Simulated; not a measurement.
GaGeTe:

```
Te Ge Ga
1.0
     2.03608    1.17553   12.00491
    -2.03608    1.17553   12.00491
     0.00000   -2.35107   12.00491
Te Ge Ga
2 2 2
Cartesian
  0.0000 0.0000 31.9222
  0.0000 0.0000 4.0925
  0.0000 0.0000 24.4095
  0.0000 0.0000 11.6053
  0.0000 0.0000 26.8456
  0.0000 0.0000 9.1691
```

The cell is a database's computed one.

Base run:

* Program: an electronic-structure code
* Functional: revPBE
* Potentials or basis: built-in PAW
* Cutoff: 420 eV (not typed: the program's choice for these potentials)
* k mesh: 8 × 8 × 8
* Occupations: fermi-dirac, width 0.05 eV
* Spin: no spin polarisation

Its results: band gap on the k mesh 0.35 eV, direct; pressure 2.9 GPa; largest force 0.272 eV/Å.

Task: The run is repeated on the same cell with these changes: functional from revPBE to BLYP. What comes out?

Result: Band gap on the k mesh 0.18 eV, direct; pressure 4.7 GPa; largest force 0.388 eV/Å.

Caveats: spin-orbit coupling is left out, which moves the levels of the heavy elements; the PAW data sets come from PBE, with cores solved anew for the run's functional, which leaves a small shift of forces and pressure.

Wall time of the runs with 6 atoms in the input: BLYP band structure, 16 s; revPBE band structure, 25 s. They ran on 2 threads of Intel Xeon 6975P-C (Granite Rapids). The times give a sense of scale, and aren't a controlled comparison. The hosts were shared, so the times are rough. The program was a development build.
